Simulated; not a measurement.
## PbSe with Mg replacing Pb — gradients around a point defect

Defect: Mg replacing Pb, neutral cell, 54 atoms; a supercell of PbSe (rock salt type, Fm-3m) built from a structure deposited in the COD, with all atoms left at the host's positions.

Space group Fm-3m (No. 225); a = 18.3639 Å.

| site | Wyckoff | site symmetry | x | y | z |
| --- | --- | --- | --- | --- | --- |
| Mg | 4a | m-3m | 0.0000 | 0.0000 | 0.0000 |
| Pb2 | 48h | m.m2 | 0.1667 | 0.1667 | 0.0000 |
| Pb5 | 32f | .3m | 0.3333 | 0.1667 | 0.1667 |
| Pb15 | 24e | 4m.m | 0.5000 | 0.5000 | 0.3333 |
| Se28 | 32f | .3m | 0.1667 | 0.1667 | 0.1667 |
| Se30 | 24e | 4m.m | 0.5000 | 0.5000 | 0.1667 |
| Se32 | 48i | m.m2 | 0.5000 | 0.3333 | 0.3333 |
| Se41 | 4b | m-3m | 0.5000 | 0.5000 | 0.5000 |

One atom of each set is listed; the run and its k-mesh use a cell of 54 atoms with edges of 12.99, 12.99, 12.99 Å.

Level of theory: DFT, PBE, plane waves and PAW, scalar-relativistic, 420 eV cutoff, Γ-centred 2×2×2 k-points, Fermi–Dirac smearing 0.01 eV.

V_zz is the principal component of the electric field gradient with the largest magnitude, η = (V_xx − V_yy)/V_zz and C_Q = eQV_zz/h.

Moments used: Q(25Mg) = 199.4 mb. A dash for C_Q marks nuclei without such a moment.

Problem. What gradients do the nuclei at and around the defect feel?

Solution. The run is not spin-polarised.

```csv
site,atoms alike,distance (Å),to the next image (Å),V_zz (10²¹ V/m²),η,C_Q (MHz)
Mg,1,0.00,12.99,0.00,–,0
Se30,6,3.06,11.04,-0.29,0.00,–
Pb2,12,4.33,8.66,0.62,0.75,–
Se28,8,5.30,9.18,0.021,0.00,–
Pb15,6,6.12,9.68,3.22,0.00,–
Se32,12,6.84,6.84,-0.094,0.54,–
Pb5,8,7.50,7.50,0.035,0.00,–
Se41,1,9.18,9.18,0.00,–,–
```

In the pure host every site is cubic and has no gradient, so all of these come from the defect and its images; values under about 0.05 can also be numerical noise.

The impurity has 6 Se at 3.06 Å.

The defect repeats with the cell of 54 atoms, so it feels its images. Se32, Pb5 and Se41 lie about as near to a second image as to the first, so V_zz and η there (zeros too) aren't those beside a lone defect. Spin–orbit coupling is left out, which by the program's warning shifts gradients at and beside heavy atoms such as Pb by some per cent, and by up to a factor of two. With a gap of 0.4 eV on this mesh, small gradients can still move by 0.1 × 10²¹ V/m² or more as the k-mesh gets denser. The neighbours have not yet relaxed around the defect (largest force 0.67 eV/Å), and relaxing can change the values around it severalfold.

A run of the calculation behind this (54 atoms in its input) took 59 s on 4 threads of Intel Xeon Platinum 8488C (Sapphire Rapids), with a peak memory of 7.5 GiB. Command: `dft run input.yaml --threads 4 --pin off --max-ram 10240MiB --backend cpu --events-out ev --progress --plain --runs-dir out`. The machine was shared, and the program was a development build.
